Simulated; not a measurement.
GaN: Mn on a Ga site

The calculation used DFT PBEsol, scalar-relativistic, plane waves, PAW. Settings: 420 eV cutoff, 2×2×2 k-mesh, shifted by half a step, Gaussian smearing of 0.01 eV, collinear spin.

Host crystal, relaxed:

```
Ga N
1.0
     3.18281    0.00000    0.00000
    -1.59141    2.75640    0.00000
     0.00000    0.00000    5.18521
Ga N
2 2
Direct
  0.66667 0.33333 0.49918
  0.33333 0.66667 0.99918
  0.66667 0.33333 0.87582
  0.33333 0.66667 0.37582
```

Supercell of 36 atoms, rows in host cell vectors: -1 1 -1; 2 1 -1; -1 -2 -1. Atoms relax at the host's cell from a start displaced at random by 0.06 Å near the defect, so other minima may exist. The cell is small, so energies carry finite-size errors of tenths of an eV. The host's Kohn–Sham gap is 1.88 eV.

Defect: Mn on a Ga site at (0.667, 0.333, 0.499) of the host cell, charge -1.

Task: Give the relaxed supercell.

Result:
```
Mn Ga N
1.0
    -4.77422    2.75640   -5.18521
     4.77422    2.75640   -5.18521
     0.00000   -5.51279   -5.18521
Mn Ga N
1 17 18
Direct
  0.05332 0.05457 0.38801
  0.38779 0.05568 0.05845
  0.72376 0.38904 0.38912
  0.38779 0.72501 0.38912
  0.05443 0.38904 0.05845
  0.72376 0.05567 0.72248
  0.38860 0.38985 0.72329
  0.72298 0.72423 0.05767
  0.05443 0.72501 0.72248
  0.10868 0.77766 0.11111
  0.44425 0.77927 0.77894
  0.77642 0.10993 0.11111
  0.44425 0.44549 0.11271
  0.10975 0.11099 0.77945
  0.77642 0.77766 0.44337
  0.44476 0.11100 0.44444
  0.77803 0.44549 0.77893
  0.10975 0.44600 0.44444
  0.92268 0.92392 0.25737
  0.26341 0.93037 0.93169
  0.59700 0.26465 0.26381
  0.26340 0.59824 0.26381
  0.92912 0.26465 0.93168
  0.59700 0.93036 0.59809
  0.26334 0.26458 0.59802
  0.59651 0.59775 0.93119
  0.92912 0.59824 0.59809
  0.32969 0.98411 0.31755
  0.64956 0.98674 0.98425
  0.98286 0.33094 0.31755
  0.64956 0.65081 0.32018
  0.31878 0.32003 0.98659
  0.98287 0.98411 0.66437
  0.65190 0.32003 0.65347
  0.98549 0.65081 0.98425
  0.31878 0.65315 0.65347
```
Around the defect: 1 N at 2.03 Å, 3 N at 2.04 Å. The run ended with a moment of 5.00 μB, which may not be the ground spin state.

Cost: 3 runs of about 61 core-minutes in all, on AMD EPYC (Zen 3) (shared hosts).